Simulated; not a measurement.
SiTe2: band structure with PBE

SiTe2:

```xyz
3
Lattice="3.8005 0.0000 0.0000 -1.9002 3.2913 0.0000 0.0000 0.0000 7.0791" Properties=species:S:1:pos:R:3 pbc="T T T"
Te    1.9002    1.0971    1.6041
Te    0.0000    2.1942    5.4750
Si    0.0000    0.0000    0.0000
```

The cell comes from a database or a generator and needn't be the stable form of this composition.

| Property | Result |
| --- | --- |
| Program | unnamed code |
| Task | band structure |
| Functional | PBE |
| Potentials or basis | built-in PAW |
| Cutoff | 420 eV (not typed: the program's choice for these potentials) |
| k mesh | 8 × 8 × 4 |
| Occupations | fermi-dirac, width 0.05 eV |
| Spin | no spin polarisation |
| Path | [["G", "M", "K", "G", "A", "L", "H", "A"], ["L", "M"], ["K", "H"]] |
| Points for each segment of the path | 14 |

```yaml
Pressure: 0.6 GPa
Largest_force: 0.228 eV/Å
Band_gap_on_the_k_mesh: none (metal or under the smearing width)
```

Forces on the atoms (eV/Å):
```
Te   0.000  0.000  0.228
Te   0.000  0.000 -0.228
Si   0.000  0.000  0.000
```

Stress tensor (GPa, compression positive):
```
0.09 0.00 0.00
0.00 0.09 0.00
0.00 0.00 1.67
```

Levels at the corners of the path, in eV from the Fermi level:
```tsv
point	band 14	band 15	band 16	band 17	band 18	band 19	band 20	band 21	band 22	band 23
Γ	-0.98	-0.65	-0.65	-0.09	-0.09	0.95	3.12	3.30	3.30	4.91
M	-5.27	-3.22	-2.84	-1.73	-0.46	-0.17	2.87	3.96	4.24	5.31
K	-4.37	-4.37	-4.22	-1.73	-1.73	0.35	4.87	4.87	5.38	7.12
Γ	-0.98	-0.65	-0.65	-0.09	-0.09	0.95	3.12	3.30	3.30	4.91
A	-2.53	-0.66	-0.66	-0.04	-0.04	1.72	2.95	3.17	3.17	6.56
L	-5.45	-2.79	-2.66	-1.22	-0.67	-0.62	2.71	3.60	3.99	4.71
H	-4.60	-4.60	-4.35	-1.05	-1.05	1.03	3.46	3.46	4.00	7.09
A	-2.53	-0.66	-0.66	-0.04	-0.04	1.72	2.95	3.17	3.17	6.56
L	-5.45	-2.79	-2.66	-1.22	-0.67	-0.62	2.71	3.60	3.99	4.71
M	-5.27	-3.22	-2.84	-1.73	-0.46	-0.17	2.87	3.96	4.24	5.31
K	-4.37	-4.37	-4.22	-1.73	-1.73	0.35	4.87	4.87	5.38	7.12
H	-4.60	-4.60	-4.35	-1.05	-1.05	1.03	3.46	3.46	4.00	7.09
```

Wall time 5.9 s on 2 threads of Intel(R) Xeon(R) Platinum 8488C (Sapphire Rapids), with other jobs on the host, peak memory 0.49 GiB.

Caveat: spin-orbit coupling is left out, which moves the levels of the heavy elements; this functional lacks dispersion, which binds the layers, so the pressure and a relaxed spacing across them are unreliable.
